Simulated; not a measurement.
Varying the input for SrGa₂

All trials start from this input:

```yaml
crystal:
  lattice:
    - [4.3078587094, 0.0, 0.0]
    - [-2.1539293547, 3.7307150782, 0.0]
    - [0.0, 0.0, 4.80054429]
  atoms:
    - { symbol: Sr, position: [0.0, 0.0, 0.0] }
    - { symbol: Ga, position: [0.33333333, 0.66666667, 0.5] }
    - { symbol: Ga, position: [0.66666667, 0.33333333, 0.5] }
basis:
  ecutwfc: 420
kpoints:
  mp_grid: { grid: [6, 6, 4] }
hamiltonian:
  xc: pbe
scf:
  occupations: { method: gaussian, width: 0.1 }
output:
  forces: true
  stress: true
  eigenvalues: true
```

Command:

```bash
dft run input.yaml --threads 1 --pin off --max-ram 1331MiB --backend cpu --events-out ev --progress --plain --runs-dir out
```

The run converges in 7 SCF iterations on 21 irreducible k-points: pressure 1.11 GPa, no gap.

Settings here are deliberately varied, not converged. Each trial's input is given as a difference from the reference's; energies are extrapolated to zero smearing where there is one, and pressure is positive in compression. Charged cells sit in a uniform background, and their pressures hang on that convention.

Trial 1:

```diff
 kpoints:
-  mp_grid: { grid: [6, 6, 4] }
+  mp_grid: { grid: [1, 2, 1] }
 scf:
-  occupations: { method: gaussian, width: 0.1 }
+  occupations: { method: gaussian, width: "0.1 eV/atom" }
+  n_extra_bands: 20
+  max_iter: 71
 output:
+  dos: {}
+accuracy: high
```

What does the program give?

The program refuses the input:

```text
Error: YAML parse error: error: line 17 column 43: unknown unit factor `eV/atom`
```

Next try, with these keys changed back:

```diff
 scf:
-  occupations: { method: gaussian, width: "0.1 eV/atom" }
+  occupations: { method: gaussian, width: 0.1 }
```

The run converges in 12 SCF iterations on 2 irreducible k-points: energy 1.64 eV per atom above the reference, pressure 2.26 GPa, largest force 0.952 eV/Å. It warns that the mesh lowers the symmetry.

Trial 2:

```diff
 basis:
-  ecutwfc: 420
+  ecutwfc: 280
+magnetization:
+  spin_polarized: true
+  initial_magnetization: 4.0
```

What happens?

The run converges in 17 SCF iterations on 21 irreducible k-points: energy 220 meV per atom above the reference, pressure 1.13 GPa, no gap, cell moment 0.00 μB. It warns that the cutoff lies under the recommended one, 420 eV for these potentials; that the starting moments were lost.

Trial 3:

```diff
 scf:
+  max_iter: 20
```

What happens?

The run converges in 7 SCF iterations on 21 irreducible k-points: the reference's energy to 0.01 meV per atom, pressure 1.11 GPa, no gap.

Trial 4:

```diff
 crystal:
   atoms:
-    - { symbol: Sr, position: [0.0, 0.0, 0.0] }
+    - { symbol: Sr, position: [0.0, 0.0, 0.0], spin: 2.0 }
 basis:
-  ecutwfc: 420
+  ecutwfc: 280
 kpoints:
-  mp_grid: { grid: [6, 6, 4] }
+  mp_grid: { kspacing: 1.1 }
 scf:
-  occupations: { method: gaussian, width: 0.1 }
+  occupations: { method: fermi_dirac, width: "300 K" }
+  lower_state_search: "off"
+  max_iter: 3
+  convergence: { accept_max_iter: true }
 output:
+  populations: true
+magnetization:
+  spin_polarized: true
```

What happens?

It warns that the printed bands weren't solved further after the SCF; that the cutoff lies under the recommended one, 420 eV for these potentials. The run stops unconverged after 3 SCF iterations (the limit was accepted, so it prints numbers of an unconverged density).

Next try, with these keys changed back:

```diff
 scf:
-  max_iter: 3
-  convergence: { accept_max_iter: true }
+  max_iter: 94
```

The run converges in 14 SCF iterations on 4 irreducible k-points: energy 614 meV per atom above the reference, pressure -0.71 GPa, no gap, cell moment 0.21 μB. It warns that the cutoff lies under the recommended one, 420 eV for these potentials.

Trial 5:

```diff
 basis:
-  ecutwfc: 420
+  ecutwfc: "19 Ry"
+  ecutrho_ratio: 8
 hamiltonian:
-  xc: pbe
+  xc: revpbe
 scf:
-  occupations: { method: gaussian, width: 0.1 }
+  occupations: { method: cold, width: 0.11 }
+  lower_state_search: "off"
```

What happens?

The run converges in 8 SCF iterations on 21 irreducible k-points: pressure 2.54 GPa, no gap. It warns that the cutoff lies under the recommended one, 420 eV for these potentials.

Trial 6:

```diff
+total_charge: -2
-basis:
-  ecutwfc: 420
+basis: {}
 kpoints:
-  mp_grid: { grid: [6, 6, 4] }
+  mp_grid: { grid: [2, 4, 1], shift: [0.5, 0.5, 0.5] }
 hamiltonian:
-  xc: pbe
+  xc: rpbe
 scf:
-  occupations: { method: gaussian, width: 0.1 }
+  occupations: { method: fixed }
+  max_iter: 60
+accuracy: high
```

How does this run end?

The run converges in 12 SCF iterations on 3 irreducible k-points: pressure -16.34 GPa (with the neutralising background of the charged cell), largest force 0.043 eV/Å, gap on the sampled k-points 0.73 eV (the reference is a metal, so it comes from the sampling or the changed settings). It warns that the mesh lowers the symmetry. Forces of RPBE on these PAW sets can be off by 10 %.

Trial 7:

```diff
 basis:
+  ecutrho_ratio: 6
 kpoints:
-  mp_grid: { grid: [6, 6, 4] }
+  mp_grid: { grid: [3, 3, 1] }
+dielectric:
+  field_mesh: kpoints
```

What does the program give?

The program refuses the input:

```text
Error: dielectric: with output.stress: true / relax.cell: / md.ensemble: npt_langevin / elastic: — a dielectric run assembles no stress — the request is not carried onto its reference SCF, so the run would end without the tensor the deck asked for; drop the stress request and compute the stress in a separate scf run of the same crystal
```

Next try, with these keys changed back:

```diff
-dielectric:
-  field_mesh: kpoints
```

The run converges in 8 SCF iterations on 3 irreducible k-points: energy 612 meV per atom above the reference, pressure 1.38 GPa, no gap.

Trial 8:

```diff
 scf:
+  max_iter: 68
 output:
+  band_gap: true
```

What does the program give?

The program refuses the input:

```text
Error: YAML parse error: error: line 23 column 3: unknown field `band_gap`, expected one of write_density, write_potential, write_potential_components, volumetric_format, write_bands, fatbands, populations, hubbard, elf, band_densities, bader, dos, optics, efg, charged_corrections, wannier …
```

Trial 9:

```diff
 basis:
-  ecutwfc: 420
+  ecutwfc: "33 Ry"
 hamiltonian:
-  xc: pbe
+  xc: pw92
```

How does this run end?

The run converges in 7 SCF iterations on 21 irreducible k-points: pressure -3.15 GPa, no gap.

Trial 10 (origin moved):

```diff
 crystal:
   atoms:
-    - { symbol: Sr, position: [0.0, 0.0, 0.0] }
-    - { symbol: Ga, position: [0.33333333, 0.66666667, 0.5] }
-    - { symbol: Ga, position: [0.66666667, 0.33333333, 0.5] }
+    - { symbol: Sr, position: [0.002, 0.23, 0.178] }
+    - { symbol: Ga, position: [0.3353333333, 0.8966666667, 0.678] }
+    - { symbol: Ga, position: [0.6686666667, 0.5633333333, 0.678] }
+  symmetry: { detect: true }
 basis:
-  ecutwfc: 420
+  ecutwfc: "19 Ry"
 kpoints:
-  mp_grid: { grid: [6, 6, 4] }
+  mp_grid: { grid: [3, 3, 2] }
 hamiltonian:
-  xc: pbe
+  xc: lda
+  hubbard:
+    sites: [{ species: Ga, l: d, u_eff: 3.5 }]
+    projectors: ortho-atomic
```

How does this run end?

The run converges in 7 SCF iterations on 6 irreducible k-points: pressure -3.34 GPa, no gap. It warns that the cutoff lies under the recommended one, 420 eV for these potentials; that the count of filled bands differs between k-points. Under a U the state reached may not be the lowest.

Trial 11:

```diff
+total_charge: 0.25
 basis:
-  ecutwfc: 420
+  ecutwfc: "17 Ry"
 kpoints:
-  mp_grid: { grid: [6, 6, 4] }
+  mp_grid: { grid: [1, 1, 1] }
 scf:
+  mixing: { beta: 0.1, preconditioner: local_kerker }
+  initial_density: { chi_scale: 0, normalization: atom }
+  max_iter: 97
```

What happens?

The run converges in 8 SCF iterations on 1 irreducible k-point: pressure 9.95 GPa (with the neutralising background of the charged cell) (unreliable at so low a cutoff), no gap. It warns that the cutoff lies under the recommended one, 420 eV for these potentials.

Trial 12:

```diff
 scf:
-  occupations: { method: gaussian, width: 0.1 }
+  occupations: { method: cold, width: 0.0041 }
```

How does this run end?

The run converges in 6 SCF iterations on 21 irreducible k-points: energy 0.80 meV per atom above the reference, pressure 1.10 GPa, no gap.

Run times: 13 of the runs behind this (inputs of 3 atoms; 1 unconverged or failed) lasted 2.6 to 11 s of wall time each (median 4.7 s), on one thread (processor not recorded). Among them: LDA+U single point, 4.5 s; PBE single point (8 runs), 2.6 to 11 s each; revPBE single point, 4.7 s; LDA single point, 5.6 s; RPBE single point, 6.9 s. The times give a sense of scale, and aren't a controlled comparison. The program was a development build.
